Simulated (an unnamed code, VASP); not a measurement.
**BeTe in VASP and in the unnamed code**

```xyz
4
Lattice="3.9966 0.0000 0.0000 -1.9983 3.4612 0.0000 0.0000 0.0000 6.5868" Properties=species:S:1:pos:R:3 pbc="T T T"
Be    1.9983    1.1537    3.2962
Be    0.0000    2.3075    0.0029
Te    1.9983    1.1537    5.7606
Te    0.0000    2.3075    2.4672
```

The cell comes from a database or a generator and needn't be the stable form of this composition.

Alike in both runs: task relaxation of cell and atoms; functional PBEsol; k mesh 9 × 9 × 4; occupations gaussian, width 0.02 eV; no spin polarisation.

|  | VASP | unnamed code |
| --- | --- | --- |
| version | VASP 6.6.1 | unnamed code |
| potentials or method | VASP PAW PBE potentials, release 64 (Be, Te) | scalar-relativistic, plane waves, PAW |
| plane-wave cutoff (eV) | 600 | 520 |
| valence electrons in the cell | 16 | 36 |

```tsv
	VASP	unnamed code	unnamed code less VASP
gap on the k mesh at the Fermi level, each at its own relaxed structure (eV)	2.13	2.14	+0.009
relaxed volume (Å³/atom)	22.10	22.00	-0.101
relaxed cell length with the largest relative difference (Å)	3.954	3.947	-0.0063
energy change over the relaxation (meV/atom)	-4	-5	-1.1
```

The two sets of potentials don't hold the same shells in valence.

Caveats: the PAW data sets were made with another functional, which shifts forces and pressure a little (VASP); spin-orbit coupling is left out, which moves the levels of the heavy elements; an odd mesh through Γ misses points on the zone boundary, where band edges often lie.

Run times:

- unnamed code: 24 s of wall time on 1 thread of an Intel Xeon 6975P-C (Granite Rapids), started by `dft run input.yaml --threads 1 --pin off --max-ram 2048MiB --backend cpu --events-out ev --progress --plain --runs-dir out`.

Each run was timed once on a host shared with other jobs, which can slow it. The unnamed code's time covers its whole relaxation, of 5 steps. The unnamed code was a development build. These times show the scale of the cost.
